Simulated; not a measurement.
**GdSe: changes ranked by their effect on the pressure**

```xyz
2
Lattice="0.0000 2.8855 2.8855 2.8855 0.0000 2.8855 2.8855 2.8855 0.0000" Properties=species:S:1:pos:R:3 pbc="T T T"
Gd    0.0000    0.0000    0.0000
Se    2.8855    2.8855    2.8855
```

Atom numbers follow the list: Gd1, Se2.

Conventional cell: a = 5.771 Å, b = 5.771 Å, c = 5.771 Å, α = 90.00°, β = 90.00°, γ = 90.00°. Gd (atom 1) has 6 Se at 2.89 Å as nearest neighbours. Se (atom 2) is surrounded by 6 Gd at 2.89 Å.

The cell is COD entry 9008640, as deposited and not checked against the literature; nothing was relaxed.

Semilocal functionals without a Hubbard term describe localised f shells poorly; where the shell is localised, the real material differs.

Other magnetic orders may lie lower; this is the state that the run reached.

All numbers below come from DFT, PBE, all-electron LAPW, scalar-relativistic.

Sampling and basis: a Γ-centred 12×12×12 k mesh, Fermi–Dirac smearing of 0.05 eV, basis error target 0.25 meV/atom, spin-polarised from start moments Gd1 7 μB.

Spin–orbit coupling is off unless a change turns it on.

In this reference run the pressure is 3.4 GPa (positive in compression). Each change below is made alone, on the same k mesh, with fractional coordinates held unless an atom is moved; x, y and z are the Cartesian axes.

(1) One change shifts the pressure by +1.7 GPa. Which?
A. functional r2scan
B. no relativity
C. volume scaled by 0.98
D. volume scaled by 1.02
E. functional lda
F. functional pbesol

Results:

(1) C. The others give: volume scaled by 1.02, -1.6 GPa; no relativity, +9.0 GPa; functional r2scan, -1.1 GPa; functional pbesol, -3.9 GPa; functional lda, -6.0 GPa.

Time and hardware: 7 timed runs behind this (inputs of 2 atoms) took 1.7 to 3.8 min of wall time each (median 2.2 min), on one thread of Arm Neoverse V1 (where recorded). Launch command: `dft run input.yaml --threads 1 --pin off --max-ram 3072MiB --backend cpu --events-out ev --progress --plain --runs-dir out`. Some hosts were shared, so the times are rough. The program was a development build.
